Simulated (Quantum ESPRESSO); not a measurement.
# MgO and the effect of the share of exact exchange

It takes space group Fm-3m (No. 225, cubic). Conventional cell: a = 4.194 Å, b = 4.194 Å, c = 4.194 Å, α = 90.00°, β = 90.00°, γ = 90.00°. Mg (site symmetry m-3m) has 6 O at 2.10 Å as nearest neighbours. Around O (site symmetry m-3m) lie 6 Mg at 2.10 Å.

Kept alike: task single point; functional PBE0; k mesh 4 × 4 × 4; occupations fixed; no spin polarisation. Program: Quantum ESPRESSO, SG15 PBE 1.2, cutoff 1197 eV. The mesh is that of the run's cell of 2 atoms. No spin-orbit coupling.

```csv
"share of exact exchange, α",band gap (eV)
0.05,5.368
0.1,5.853
0.15,6.343
0.25,7.339
0.35,8.348
0.5,9.889
```

The k mesh is coarse, so the values aren't converged. A gap read on the mesh alone can miss an edge between its points. All rows use potentials made for PBE. The mesh is thin for exact exchange.

The band gap rises from 5.368 to 9.889 eV between 0.05 and 0.5. Exact exchange pulls filled levels down against empty ones, so the gap grows nearly in line with its share. The mean slope is +10.05 eV per unit of share. Measured: 7.83 eV (arxiv:0908.1581); nearest 0.25, 0.491 eV off. The runs are for a static lattice.

Time and hardware: 6 timed runs behind this (PBE0 single point; inputs of 2 atoms) took 45 to 89 s of wall time each (median 74 s), on 2 MPI ranks of Arm Neoverse V1. Launch command: `OMP_NUM_THREADS=1 mpirun -n 2 pw.x -nk 2 -in pw.in > pw.out`. The hosts were shared with other jobs, which can slow a run. Quantum ESPRESSO was version 7.5.
